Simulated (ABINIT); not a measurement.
# SnS2 (Berndtite-2T) (P1) in ABINIT: convergence with smearing width

Aim: find how far smearing width must go before the results for SnS2 (Berndtite-2T) settle, at PBEsol. This setting moves, with any that are tied to it; all else stays.

All numbers are computed with ABINIT 10.8.3 (patched build); they aren't measurements. Logs are shortened: lines on timing, memory, paths and dates and some standing lists are left out, and cuts for length are marked. The log counts tension as positive stress, the text compression.

**1. The cell of the first run**

The typed cell holds 3 atoms: a = 3.639 Å, b = 3.639 Å, c = 5.868 Å, α = 90.00°, β = 90.00°, γ = 120.00°.

The cell isn't the ideal one: atoms moved at random, drawn with an rms of 0.05 Å.

**2. With smearing width 0.272 eV**

Contents of run.abi:

```
# Pseudopotentials
pp_dirpath "./"
pseudos "Sn.upf, S.upf"

# Structure
acell 6.8767133675 6.8767133676 11.0889128993
rprim
     1.0000000000     0.0000000000     0.0000000000
    -0.5000000000     0.8660254038     0.0000000000
     0.0000000000     0.0000000000     1.0000000000
ntypat 2
znucl 50 16
natom 3
typat 1 2 2
xred
    -0.0098440000    -0.0114760000     0.0045100000
     0.6603150000     0.3325520000     0.7489740000
     0.3361340000     0.6677450000     0.2445990000
chkprim 0
chksymtnons 0
tolsym 1.0e-6

# Plane-wave basis
ecut 36.0

# k points
kptopt 1
ngkpt 5 5 3
nshiftk 1
shiftk 0.0 0.0 0.0

# Exchange and correlation
ixc -116133

# Bands and occupations
nband 17
occopt 6
tsmear 0.272 eV

# SCF cycle
nstep 100
tolvrs 1.0e-10

# Output
iomode 3
prtwf 0
prtden 0
prteig 0
prtebands 0
prtvol 2
```

Potentials or basis: PseudoDojo NC SR PBEsol v0.4.1 standard.

Launch:

```bash
abinit run.abi > log 2>&1
```

Wall time 2 min (1 thread of Arm Neoverse V1, shared host); peak memory 0.12 GiB.

The run converged. Its results:

```
Free energy                                           : -2740.3750 eV
Pressure                                              : 2.3 GPa
Largest force                                         : 0.875 eV/Å
Band gap on the k mesh                                : 1.35 eV, indirect (least direct gap 1.84 eV)
Valence electrons inside the program's atomic spheres : Sn 10.48; S 3.86, 3.89
```

**3. With smearing width 0.2 eV**

run.abi, as its differences from that of step 2:

```diff
@@ -37,3 +37,3 @@
 occopt 6
-tsmear 0.272 eV
+tsmear 0.2 eV
```

Potentials or basis: PseudoDojo NC SR PBEsol v0.4.1 standard.

Launch:

```bash
abinit run.abi > log 2>&1
```

Wall time 2 min (1 thread of Arm Neoverse V1, shared host); peak memory 0.12 GiB.

It converged, with:

- Free energy: -2740.3734 eV
- Pressure: 2.3 GPa
- Largest force: 0.900 eV/Å
- Band gap on the k mesh: 1.36 eV, indirect (least direct gap 1.84 eV)
- Valence electrons inside the program's atomic spheres: Sn 10.48; S 3.86, 3.89

**4. With smearing width 0.136 eV**

run.abi, as its differences from that of step 3:

```diff
@@ -37,3 +37,3 @@
 occopt 6
-tsmear 0.2 eV
+tsmear 0.136 eV
```

Launch:

```bash
abinit run.abi > log 2>&1
```

It took 2 min on 1 thread of Arm Neoverse V1, shared host; peak memory 0.12 GiB.

It converged, with:

```
Free energy                                           : -2740.3754 eV
Pressure                                              : 2.3 GPa
Largest force                                         : 0.889 eV/Å
Band gap on the k mesh                                : 1.35 eV, indirect (least direct gap 1.84 eV)
Valence electrons inside the program's atomic spheres : Sn 10.48; S 3.86, 3.89
```

**5. With smearing width 0.1 eV**

run.abi, as its differences from that of step 4:

```diff
@@ -37,3 +37,3 @@
 occopt 6
-tsmear 0.136 eV
+tsmear 0.1 eV
```

Launch:

```bash
abinit run.abi > log 2>&1
```

It took 2.1 min on 1 thread of Arm Neoverse V1, shared host; peak memory 0.12 GiB.

The run converged. Its results:

| Property | Result |
| --- | --- |
| Free energy | -2740.3761 eV |
| Pressure | 2.3 GPa |
| Largest force | 0.880 eV/Å |
| Band gap on the k mesh | 1.35 eV, indirect (least direct gap 1.84 eV) |
| Valence electrons inside the program's atomic spheres | Sn 10.48; S 3.86, 3.89 |

**6. With smearing width 0.05 eV**

run.abi, as its differences from that of step 5:

```diff
@@ -37,3 +37,3 @@
 occopt 6
-tsmear 0.1 eV
+tsmear 0.05 eV
```

Potentials or basis: PseudoDojo NC SR PBEsol v0.4.1 standard.

Launch:

```bash
abinit run.abi > log 2>&1
```

Wall time 2 min (1 thread of Arm Neoverse V1, shared host); peak memory 0.12 GiB.

Results (log left out):

```yaml
Free_energy: -2740.3763 eV
Pressure: 2.3 GPa
Largest_force: 0.875 eV/Å
Band_gap_on_the_k_mesh: 1.35 eV, indirect (least direct gap 1.84 eV)
Valence_electrons_inside_the_program's_atomic_spheres: Sn 10.48; S 3.86, 3.89
```

**7. With smearing width 0.025 eV**

run.abi, as its differences from that of step 6:

```diff
@@ -37,3 +37,3 @@
 occopt 6
-tsmear 0.05 eV
+tsmear 0.025 eV
```

Launch:

```bash
abinit run.abi > log 2>&1
```

It took 2 min on 1 thread of Arm Neoverse V1, shared host; peak memory 0.12 GiB.

The run converged. Its results:

```yaml
Free_energy: -2740.3764 eV
Pressure: 2.3 GPa
Largest_force: 0.875 eV/Å
Band_gap_on_the_k_mesh: 1.35 eV, indirect (least direct gap 1.84 eV)
Valence_electrons_inside_the_program's_atomic_spheres: Sn 10.48; S 3.86, 3.89
```

**8. With smearing width 0.01 eV**

run.abi, as its differences from that of step 7:

```diff
@@ -37,3 +37,3 @@
 occopt 6
-tsmear 0.025 eV
+tsmear 0.01 eV
```

Potentials or basis: PseudoDojo NC SR PBEsol v0.4.1 standard.

Launch:

```bash
abinit run.abi > log 2>&1
```

run.abo:

```text
.Version 10.8.3 of ABINIT
 Symmetries : space group P1 (#  1); Bravais aP (primitive triclinic)
================================================================================
 Values of the parameters that define the memory need of the present run
     intxc =       0    ionmov =       0      iscf =       7    lmnmax =       6
     lnmax =       6     mgfft =      60  mpssoang =       3    mqgrid =    3001
     natom =       3  nloc_mem =       1    nspden =       1   nspinor =       1
    nsppol =       1      nsym =       1    n1xccc =    2501    ntypat =       2
    occopt =       6   xclevel =       2
       mpw =        4704          nfft =       96000          nkpt =          38
================================================================================
================================================================================

--------------------------------------------------------------------------------
------------- Echo of variables that govern the present computation ------------
--------------------------------------------------------------------------------
 -outvars: echo values of preprocessed input variables --------
            acell      6.8767133675E+00  6.8767133676E+00  1.1088912899E+01 Bohr
              amu      1.18710000E+02  3.20660000E+01
          chkprim           0
      chksymtnons           0
             ecut      3.60000000E+01 Hartree
              ixc     -116133
         kptrlatt        5    0    0      0    5    0      0    0    3
          kptrlen      3.32667387E+01
            natom           3
            nband          17
            ngfft          40      40      60
             nkpt          38
            nstep         100
             nsym           1
           ntypat           2
           occopt           6
           prtden           0
        prtebands           0
           prteig           0
           prtvol           2
            prtwf           0
            rprim      1.0000000000E+00  0.0000000000E+00  0.0000000000E+00
                      -5.0000000000E-01  8.6602540380E-01  0.0000000000E+00
                       0.0000000000E+00  0.0000000000E+00  1.0000000000E+00
          spgroup           1
           tolsym      1.00000000E-06
           tolvrs      1.00000000E-10
           tsmear      3.67493222E-04 Hartree
            typat      1  2  2
           xangst     -1.4941733990E-02 -3.6166228892E-02  2.6464679982E-02
                       1.7978079198E+00  1.0480264683E+00  4.3949794290E+00
                       8.2295984767E-03  2.1043759595E+00  1.4353069310E+00
            xcart     -2.8235785086E-02 -6.8344267613E-02  5.0010997176E-02
                       3.3973645953E+00  1.9804829978E+00  8.3053074498E+00
                       1.5551687247E-02  3.9766942295E+00  2.7123370063E+00
[... 288 lines left out ...]
    3     -0.13503006333522    -0.16383702840929     0.69256844430086
 frms,max,avg= 3.8322937E-01 8.2904598E-01  -9.474E-08 -6.611E-08  4.233E-06 e/A
 length scales=  6.876713367500  6.876713367600 11.088912899300 bohr
              =  3.638999997524  3.638999997577  5.867999996017 angstroms
 Fermi (or HOMO) energy (hartree) =   0.16908   Average Vxc (hartree)=  -0.36796
 Eigenvalues (hartree) for nkpt=  38  k points:
 kpt#   1, nband= 17, wtk=  0.01333, kpt=  0.0000  0.0000  0.0000 (reduced coord)
  -0.63256   -0.63235   -0.63066   -0.62961   -0.62960   -0.37649   -0.29549   -0.07155
   0.10519    0.11088    0.12460    0.12786    0.13832    0.20592    0.26602    0.33044
   0.33497
      occupation numbers for kpt#   1
   2.00000    2.00000    2.00000    2.00000    2.00000    2.00000    2.00000    2.00000
   2.00000    2.00000    2.00000    2.00000    2.00000    0.00000    0.00000    0.00000
   0.00000
 kpt#   2, nband= 17, wtk=  0.02667, kpt=  0.2000  0.0000  0.0000 (reduced coord)
  -0.63356   -0.63153   -0.63027   -0.62983   -0.62951   -0.35985   -0.28450   -0.07095
   0.02239    0.07270    0.07582    0.13304    0.13504    0.24113    0.30063    0.35056
   0.35547
      occupation numbers for kpt#   2
   2.00000    2.00000    2.00000    2.00000    2.00000    2.00000    2.00000    2.00000
   2.00000    2.00000    2.00000    2.00000    2.00000    0.00000    0.00000    0.00000
   0.00000
 kpt#   3, nband= 17, wtk=  0.02667, kpt=  0.4000  0.0000  0.0000 (reduced coord)
[... 272 lines left out ...]
  -0.63475   -0.63191   -0.63044   -0.62896   -0.62850   -0.29344   -0.27351   -0.12919
  -0.02753   -0.00064    0.03315    0.10380    0.12242    0.22860    0.33884    0.35693
   0.38295
      occupation numbers for kpt#  37
   2.00000    2.00000    2.00000    2.00000    2.00000    2.00000    2.00000    2.00000
   2.00000    2.00000    2.00000    2.00000    2.00000    0.00000    0.00000    0.00000
   0.00000
 kpt#  38, nband= 17, wtk=  0.02667, kpt= -0.2000 -0.2000  0.3333 (reduced coord)
  -0.63433   -0.63166   -0.63040   -0.62968   -0.62854   -0.32599   -0.27739   -0.09399
  -0.01050    0.02188    0.06060    0.09183    0.12632    0.23750    0.32950    0.36147
   0.38928
      occupation numbers for kpt#  38
   2.00000    2.00000    2.00000    2.00000    2.00000    2.00000    2.00000    2.00000
   2.00000    2.00000    2.00000    2.00000    2.00000    0.00000    0.00000    0.00000
   0.00000
 Total charge density [el/Bohr^3]
)     Maximum=    1.2677E+00  at reduced coord.    0.1000    0.0500    0.9667
)Next maximum=    1.2661E+00  at reduced coord.    0.0500    0.9500    0.0500
)     Minimum=    1.4139E-03  at reduced coord.    0.0000    0.0000    0.5000
)Next minimum=    1.4296E-03  at reduced coord.    0.0000    0.0250    0.5000
   Integrated=    2.6000E+01

--- !EnergyTerms
iteration_state     : {dtset: 1, }
comment             : Components of total free energy in Hartree
kinetic             :  5.49936713508104E+01
hartree             :  2.84385000240514E+01
xc                  : -2.81692802375930E+01
Ewald energy        : -5.85452971020709E+01
psp_core            :  2.85589085598791E+00
local_psp           : -8.09120645516455E+01
non_local_psp       : -1.93683946893444E+01
internal            : -1.00706974349804E+02
'-kT*entropy'       : -1.16741059006590E-18
total_energy        : -1.00706974349804E+02
total_energy_eV     : -2.74037637669662E+03
band_energy         : -7.07451473546044E+00
...

 Cartesian components of stress tensor (hartree/bohr^3)
  sigma(1 1)= -8.00873964E-05  sigma(3 2)=  5.92036246E-06
  sigma(2 2)= -7.19198110E-05  sigma(3 1)=  1.82733605E-05
  sigma(3 3)= -8.22833003E-05  sigma(2 1)= -4.00910712E-06

-Cartesian components of stress tensor (GPa)         [Pressure=  2.2977E+00 GPa]
- sigma(1 1)= -2.35625255E+00  sigma(3 2)=  1.74183077E-01
- sigma(2 2)= -2.11595389E+00  sigma(3 1)=  5.37620828E-01
- sigma(3 3)= -2.42085827E+00  sigma(2 1)= -1.17952004E-01

== END DATASET(S) ==============================================================
================================================================================

 -outvars: echo values of variables after computation  --------
            acell      6.8767133675E+00  6.8767133676E+00  1.1088912899E+01 Bohr
           etotal     -1.0070697435E+02
            fcart      1.7878585194E-03  5.1625639245E-03 -1.6122377347E-02
                       8.3805813219E-04 -1.9764409944E-03  2.6540654365E-03
                      -2.6259166516E-03 -3.1861229301E-03  1.3468311910E-02
            rprim      1.0000000000E+00  0.0000000000E+00  0.0000000000E+00
                      -5.0000000000E-01  8.6602540380E-01  0.0000000000E+00
                       0.0000000000E+00  0.0000000000E+00  1.0000000000E+00
           strten     -8.0087396408E-05 -7.1919810970E-05 -8.2283300307E-05
                       5.9203624612E-06  1.8273360522E-05 -4.0091071245E-06
           xangst     -1.4941733990E-02 -3.6166228892E-02  2.6464679982E-02
                       1.7978079198E+00  1.0480264683E+00  4.3949794290E+00
                       8.2295984767E-03  2.1043759595E+00  1.4353069310E+00
             xred     -9.8440000000E-03 -1.1476000000E-02  4.5100000000E-03
                       6.6031500000E-01  3.3255200000E-01  7.4897400000E-01
                       3.3613400000E-01  6.6774500000E-01  2.4459900000E-01
 Calculation completed.
```

Run time: 2.1 min. Hardware: 1 thread of Arm Neoverse V1, shared host; peak memory 0.12 GiB.

What came out:

| Item | Value |
| --- | --- |
| Free energy | -2740.3764 eV |
| Pressure | 2.3 GPa |
| Largest force | 0.875 eV/Å |
| Band gap on the k mesh | 1.35 eV, indirect (least direct gap 1.84 eV) |
| Valence electrons inside the program's atomic spheres | Sn 10.48; S 3.86, 3.89 |

**9. Summary**

| smearing width | energy less the tightest run (meV/atom) | largest force (eV/Å) | gap on the mesh (eV) | SCF cycles | CPU time (s) | peak memory (GiB) |
| --- | --- | --- | --- | --- | --- | --- |
| 0.272 eV | 0.47 | 0.875 | 1.349 | 13 | 120 | 0.12 |
| 0.2 eV | 1.01 | 0.900 | 1.356 | 13 | 120 | 0.12 |
| 0.136 eV | 0.31 | 0.889 | 1.353 | 13 | 120 | 0.12 |
| 0.1 eV | 0.09 | 0.880 | 1.350 | 13 | 120 | 0.12 |
| 0.05 eV | 0.01 | 0.875 | 1.349 | 13 | 120 | 0.12 |
| 0.025 eV | 0.00 | 0.875 | 1.349 | 13 | 120 | 0.12 |
| 0.01 eV | 0.00 | 0.875 | 1.349 | 13 | 120 | 0.12 |

Against the tightest run, the energy stays within 1 meV/atom from 0.136 eV on; the largest force stays within 0.005 eV/Å from 0.1 eV on; the gap on the mesh stays within 0.01 eV from 0.272 eV on. The tightest run that finished is the yardstick and may itself not be fully converged.

Caveats: spin-orbit coupling is left out, which moves the levels of the heavy elements; an odd mesh through Γ misses points on the zone boundary, where band edges often lie.
